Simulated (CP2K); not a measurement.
The system is CrSBr.

```
CELL_PARAMETERS angstrom
3.54046 0.00000 0.00000
0.00000 4.75547 0.00000
0.00000 0.00000 8.39404
ATOMIC_POSITIONS crystal
Br 0.50000 0.50000 0.33404
Br 0.00000 0.00000 0.66596
Cr 0.00000 0.50000 0.12126
Cr 0.50000 0.00000 0.87874
S 0.00000 0.00000 0.07050
S 0.50000 0.50000 0.92950
```

The cell is a database's computed one.

Base run:

```yaml
Program: CP2K 2026.2
Functional: LDA
Potentials_or_basis: GTH_POTENTIALS Br GTH-PADE-q7, Cr GTH-PADE-q14, S GTH-PADE-q6; DZVP-MOLOPT-PBE-GTH, DZVP-MOLOPT-SR-GTH basis
Density_cutoff: 6803 eV
k_mesh: 6 × 5 × 3
Occupations: fermi-dirac, width 0.05 eV
Spin: collinear spin, antiferromagnetic start
Starting_moments: "[0.0, 0.0, 3.0, -3.0, 0.0, 0.0] μB"
```

Its results: band gap on the k mesh 0.68 eV, direct; pressure -5.0 GPa; net moment 0.00 μB per cell; largest force 0.439 eV/Å.

Task: The run is repeated on the same cell with these changes: spin from collinear spin, antiferromagnetic start to collinear spin, zero start; moments at the start from [0.0, 0.0, 3.0, -3.0, 0.0, 0.0] to [0.0, 0.0, 0.0, 0.0, 0.0, 0.0]. What comes out?

Result: Band gap on the k mesh none (metal or under the smearing width); pressure -10.0 GPa; net moment 0.00 μB per cell; largest force 0.866 eV/Å.

Caveats: the basis of atomic orbitals isn't converged, which shifts pressures, moduli and gaps; an odd mesh through Γ misses points on the zone boundary, where band edges often lie (some runs); semilocal functionals often make such compounds metallic where correlation or magnetic order opens a gap, which also shifts bond lengths (some runs).

Run times: of two timed runs behind this (LDA single point; inputs of 6 atoms), the shorter took 15 s of wall time and the longer 16 s, on 4 MPI ranks of Arm Neoverse V2. Launch command: `OMP_NUM_THREADS=1 mpirun -n 4 cp2k.psmp -i crsbr_scf.inp -o crsbr_scf.out`. The hosts were shared with other jobs.
